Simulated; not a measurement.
Li3Bi (Fm-3m) from a database structure, relaxed with r2SCAN: the symmetry is Fm-3m (No. 225, cubic); conventional cell a = 6.701 Å, 18.81 Å³ an atom. Li has 4 Li at 2.90 Å and 4 Bi at 2.90 Å; Li has 8 Li at 2.90 Å and 6 Bi at 3.35 Å; Bi has 14 Li at 2.90–3.35 Å. One-shot G0W0@r2SCAN on a 4×4×4 mesh (contour deformation, no spin-orbit coupling), from an r2SCAN gap of 0.764 eV over the mesh points (the G0W0 gap is indirect on the mesh); the number N of bands summed and the screening cutoff rise together. Spin-unpolarised throughout; all numbers are computed.

| N | cutoff (eV) | 1000/N | G0W0 gap (eV) |
| --- | --- | --- | --- |
| 236 | 120 | 4.237 | 1.041 |
| 569 | 220 | 1.757 | 1.101 |

Q: Lay a straight line in 1000/N through these rows.

A: The slope is -0.0242 eV per unit of 1000/N and the intercept 1.144 eV.

Q: Predict the gap at N = 1036 (300 eV).

A: 1.144 + (-0.0242) × 0.965 = 1.121 eV; the run gives 1.119 eV, -0.002 eV from the line.

Q: With that run's result added, what limit do the last two rows suggest?

A: Their slope is (1.119 − 1.101)/(0.965 − 1.757) = -0.0227, which meets 1/N = 0 at 1.14 eV, against 1.144 eV from the first line. The two lines nearly agree; the k mesh isn't extrapolated.

Spin-orbit coupling is left out; in compounds of Pb, Bi, Tl or Hg it can lower a gap by up to about 1 eV, split its edges or invert the bands.

Timing: 3 timed runs behind this (inputs of 4 atoms) took 5.5 to 23 s of wall time each, on one NVIDIA H100 GPU, with 2 threads of AMD EPYC 7R13 (Zen 3). The hosts were shared with other jobs. The program was a development build.
